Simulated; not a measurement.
Input and command of a calculation (plane waves; scalar-relativistic PAW potentials unless the input names others):

```yaml
crystal:
  lattice:
    - [6.449774837, -2.1916869643, 0.0133134949]
    - [6.449774837, 2.1916869643, 0.0133134949]
    - [-4.2208642027, 0.0, 5.6040139407]
  atoms:
    - { symbol: Al, position: [0.5, 0.5, 0.5] }
    - { symbol: Al, position: [0.1552479929, 0.1552479929, 0.8508487233] }
    - { symbol: Al, position: [0.8447520071, 0.8447520071, 0.1491512767] }
    - { symbol: Al, position: [0.377745742, 0.377745742, 0.7613052966] }
    - { symbol: Al, position: [0.622254258, 0.622254258, 0.2386947034] }
    - { symbol: Cu, position: [0.0, 0.0, 0.0] }
    - { symbol: Cu, position: [0.2581240843, 0.2581240843, 0.2770248987] }
    - { symbol: Cu, position: [0.7418759157, 0.7418759157, 0.7229751013] }
    - { symbol: Cu, position: [0.1095163108, 0.1095163108, 0.4464276661] }
    - { symbol: Cu, position: [0.8904836892, 0.8904836892, 0.5535723339] }
basis:
  ecutwfc: "51.4 Ry"
kpoints:
  mp_grid: { grid: [10, 10, 8] }
hamiltonian:
  xc: pbesol
scf:
  occupations: { method: gaussian, width: 0.15 }
  lower_state_search: light
output:
  forces: true
  eigenvalues: true
  stress: true
```

```bash
dft run input.yaml --threads 2 --pin off --max-ram 5120MiB --backend cpu --events-out ev --progress --plain --runs-dir out
```

Abridged log:
```
Basis set: ecut = 699.33262652 eV, 6649 PW (Γ), exchange–correlation on 120×120×128 points (8 copies of the dense FFT grid, shifted against one another)
Bands: 66, of which v1, the nominal top of the filled ones, is band 55 counted from 1 (54 counted from 0)
Symmetry: 4 space group operations
k-points: 227 of 800
SCF iter   1: F=—  HF=-35567.672632 eV  |F-HF|=—  |Δ(HF+E_count)|=         —  Δρ=9.66e-3  dr2=8.16e-2  ethr=1.77e-3  ⟨swp⟩=7.1  Hψ=60408  notcnv=0  defer=31
SCF iter   2: F=—  HF=-35567.654298 eV  |F-HF|=—  |Δ(HF+E_count)|=   1.83e-2  Δρ=1.24e-3  dr2=4.63e-3  ethr=7.42e-5  ⟨swp⟩=2.0  Hψ=25476  notcnv=0  defer=189
SCF iter   3: F=—  HF=-35567.653365 eV  |F-HF|=—  |Δ(HF+E_count)|=   9.33e-4  Δρ=1.07e-3  dr2=2.72e-3  ethr=4.20e-6  ⟨swp⟩=2.0  Hψ=18490  notcnv=0  defer=189
SCF iter   4: F=—  HF=-35567.652793 eV  |F-HF|=—  |Δ(HF+E_count)|=   5.72e-4  Δρ=2.56e-4  dr2=3.05e-4  ethr=2.47e-6  ⟨swp⟩=2.0  Hψ=15949  notcnv=0  defer=189
SCF iter   5: F=—  HF=-35567.652727 eV  |F-HF|=—  |Δ(HF+E_count)|=   6.57e-5  Δρ=1.72e-4  dr2=4.48e-5  ethr=2.77e-7  ⟨swp⟩=2.0  Hψ=21828  notcnv=0  defer=189
SCF iter   6: F=—  HF=-35567.652773 eV  |F-HF|=—  |Δ(HF+E_count)|=   4.56e-5  Δρ=8.35e-5  dr2=8.67e-6  ethr=4.07e-8  ⟨swp⟩=2.0  Hψ=22655  notcnv=0  defer=189
SCF iter   7: F=—  HF=-35567.652772 eV  |F-HF|=—  |Δ(HF+E_count)|=   8.59e-7  Δρ=2.67e-5  dr2=2.03e-6  ethr=7.88e-9  ⟨swp⟩=2.0  Hψ=20276  notcnv=0  defer=189
SCF iter   8: F=—  HF=-35567.652772 eV  |F-HF|=—  |Δ(HF+E_count)|=   2.14e-7  Δρ=8.38e-6  dr2=2.30e-7  ethr=1.85e-9  ⟨swp⟩=2.0  Hψ=20762  notcnv=0  defer=189
SCF iter   9: F=-35567.652772 eV  HF=-35567.652772 eV  |F-HF|=5.43e-8  |Δ(HF+E_count)|=   2.86e-8  Δρ=5.57e-6  dr2=3.74e-8  ethr=9.09e-11  ⟨swp⟩=8.8  Hψ=59900  notcnv=0
SCF 1 converged in 9 iterations: F = -35567.652772 eV  dr2 = 3.74e-8
SCF converged after 9 iterations
Free energy (F): -35567.652772 eV
Harris-Foulkes:  -35567.652772 eV  (|F-HF|=5.43e-8)
Internal energy: -35567.623790 eV  (E = F + TS)
E sigma→0 (E₀):  -35567.638281 eV
Entropy (-TS):   -0.028982 eV (-2.898 meV/atom)
Fermi energy:    10.072476 eV
--- Forces (eV/Å), atoms counted from 1 ---
  atom   1  Al     0.00000000     0.00000000     0.00000000
  atom   2  Al     0.03697664     0.00000000    -0.16418949
  atom   3  Al    -0.03697664     0.00000000     0.16418949
  atom   4  Al    -0.10016264     0.00000000    -0.17571954
  atom   5  Al     0.10016264     0.00000000     0.17571954
  atom   6  Cu     0.00000000     0.00000000     0.00000000
  atom   7  Cu    -0.05080421     0.00000000     0.26058880
  atom   8  Cu     0.05080421     0.00000000    -0.26058880
  atom   9  Cu     0.05173646     0.00000000    -0.02214528
  atom  10  Cu    -0.05173646     0.00000000     0.02214528
--- Stress (GPa, compression-positive) ---
      -14.975878       0.000000      -1.359719
        0.000000     -16.136055       0.000000
       -1.359719       0.000000      -7.705998
  P = ⅓ Tr σ = -12.9393 GPa (-129.393 kbar)
```

Apart from outputs and empty bands, the input differs from a reference run on usual settings in scf.lower_state_search: not typed → "light"; basis.ecutwfc: 420 → "51.4 Ry". The reference, at the same geometry (not necessarily relaxed), gave pressure -12.94 GPa, largest force 0.266 eV/Å, no gap on the mesh. This run converged in 9 SCF iterations (reference: 9) with an energy at zero smearing 1.46 meV/atom below the reference's, pressure -12.94 GPa, largest force 0.265 eV/Å, no gap on the mesh.

Time: 84 s on 2 threads of Oxide Virtual Turin-like Processor (Zen 5), with other jobs on the host, peak memory 3 GiB.